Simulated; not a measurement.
**Generalised stacking fault in Ti$_{2}$AlC**

Method: DFT r2SCAN, scalar-relativistic, plane waves, PAW. Cutoff 500 eV, Γ-centred 14×14×3 k-points, Gaussian smearing of 0.15 eV. No spin polarisation. Energies are free energies at this smearing, counted from the undisturbed cell; pressure is positive in compression.

Zero of the scan (relaxed at this level; it needn't be the usual structure):

```
Ti Al C
1.0
    -3.05474    0.00000    0.00000
    -1.52737   -2.64548    0.00000
     0.00000    0.00000   13.71823
Ti Al C
4 2 2
Direct
  0.33333 0.33333 0.91671
  0.66667 0.66667 0.41671
  0.66667 0.66667 0.74979
  0.33333 0.33333 0.24979
  0.33333 0.33333 0.58325
  0.66667 0.66667 0.08325
  0.00000 0.00000 0.83325
  0.00000 0.00000 0.33325
```

The cut lies on the cell's a–b face, a (0 0 1) plane (indices in the standard cell, whose axes needn't be the Cartesian ones shown) of area 8.08 Å², between layers 2.28 Å apart. Vector c is tilted by f times 1·a + 1·b (length 5.291 Å) with the atoms' Cartesian places fixed: one unrelaxed fault a cell. The cell is metallic on the mesh throughout.

```tsv
f	γ (mJ/m²)	shear traction, the slope of γ along the slip (GPa)
0.0000	0	0.0
0.1667	651	7.6
0.3333	695	0.0
0.5000	1886	27.1
```

Cost: 4 runs of about 7.1 core-minutes in all, on Intel Xeon Platinum 8259CL (Skylake/Cascade Lake) (shared hosts).